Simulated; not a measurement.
The system is Eu2O3.

```xyz
5
Lattice="3.7883 0.0000 0.0000 -1.8941 3.2808 0.0000 0.0000 0.0000 5.8208" Properties=species:S:1:pos:R:3 pbc="T T T"
Eu    0.0000    2.1872    1.4112
Eu    1.8941    1.0936    4.4096
O     0.0000    2.1872    3.7900
O     1.8941    1.0936    2.0309
O     0.0000    0.0000    0.0000
```

Measurements of this composition are mostly on another form, of space group No. 206.

Program: an electronic-structure code. Alike in all runs: task single point; level PBEsol; potentials or basis built-in PAW; cell as given; k mesh 7 × 7 × 4; cutoff (eV) 420; smearing fermi-dirac 0.05 eV.

Order these runs on this cell by their pressure, lowest first.
A. spin collinear, ferromagnetic start; fixed moment (μB) 3.5
B. spin collinear, program default start; fixed moment (μB) 0.0
C. spin collinear, ferromagnetic start; fixed moment (μB) 17.5
D. spin collinear, ferromagnetic start; fixed moment (μB) 28.0
E. spin collinear, ferromagnetic start; fixed moment (μB) 21.0

B (-12.2 GPa), A (-7.4 GPa), C (17.4 GPa), E (32.8 GPa), D (72.4 GPa).

Caveats: the total moment is fixed, so each spin has its own Fermi level; the PAW data sets come from PBE, with cores solved anew for the run's functional, which leaves a small shift of forces and pressure; the thresholds are loose for stress; the pressure on the cell as given is tens of GPa (some runs).

Timing: 5 timed runs behind this (PBEsol single point; inputs of 5 atoms) needed 12 to 27 s of wall time each (median 14 s), on 2 threads of Arm Neoverse N1. Launch command: `dft run input.yaml --threads 2 --pin off --max-ram 5632MiB --backend cpu --events-out ev --progress --plain --runs-dir out`. The hosts were shared with other jobs. The program was a development build.
